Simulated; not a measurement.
SnS under changes of volume

One of the cells (24.863 Å³/atom); the others are scaled copies at fixed shape and fractional positions:

```xyz
4
Lattice="2.0740 -5.7400 0.0000 2.0740 5.7400 0.0000 0.0000 0.0000 4.1770" Properties=species:S:1:pos:R:3 pbc="T T T"
Sn    2.0740    4.3624    3.1327
Sn    2.0740   -4.3624    1.0442
S     2.0740    1.7335    3.1327
S     2.0740   -1.7335    1.0442
```

Measurements of this composition are mostly on another form, of space group No. 62.

- Program: an electronic-structure code
- Functional: PBE
- Potentials or basis: built-in PAW
- Cutoff: 420 eV (not typed: the program's choice for these potentials)
- k mesh: 7 × 7 × 7
- Occupations: fermi-dirac, width 0.05 eV
- Spin: no spin polarisation

| volume (Å³/atom) | energy over the lowest point (meV/atom) | pressure (GPa) | gap on the mesh (eV) | largest force (eV/Å) |
| --- | --- | --- | --- | --- |
| 23.371 | 5.84 | 2.3 | 0.62 | 0.204 |
| 23.869 | ? | ? | ? | ? |
| 24.366 | 0.00 | -0.3 | 0.78 | 0.320 |
| 24.863 | 2.59 | -1.4 | 0.85 | 0.427 |
| 25.360 | 8.34 | -2.3 | 0.91 | 0.527 |
| 25.858 | 16.94 | -3.2 | 0.96 | 0.620 |
| 26.355 | 28.09 | -4.0 | 1.00 | 0.707 |

**Question.** What does the run at 23.869 Å³/atom give?

**Answer.** Energy over the lowest point 0.95 meV/atom; pressure 0.9 GPa; gap on the mesh 0.70 eV; largest force 0.206 eV/Å.

Worked out: A Birch-Murnaghan fit of order 3 (a polynomial in V^(-2/3)) to the other rows has its minimum at 24.24 Å³/atom with B0 = V·E''(V) = 57 GPa and B' = 4.3 at fixed shape and positions, which overstates the stiffness. It gives 0.95 meV/atom at 23.869 Å³/atom, against the run's 0.95, and -dE/dV = 0.9 GPa, against 0.9. A parabola through the other rows of the gap, of slope 3.91 eV per unit of ln V there, gives 0.71 eV, against the run's 0.70.

Energies are extrapolated to zero smearing.

Caveats: odd divisions of the mesh miss points on the zone boundary, where band edges often lie, so the gap on the mesh can be too wide; spin-orbit coupling is left out, which moves the levels of the heavy elements; the cell was measured hot, at 905 K.

A mesh can miss the band edges.

Run times: 7 timed runs behind this (PBE single point; inputs of 4 atoms) took 5.3 to 7.5 s of wall time each (median 5.4 s), on 2 threads of Arm Neoverse V1. Launch command: `dft run input.yaml --threads 2 --pin off --max-ram 5120MiB --backend cpu --events-out ev --progress --plain --runs-dir out`. The hosts were shared with other jobs. The program was a development build.
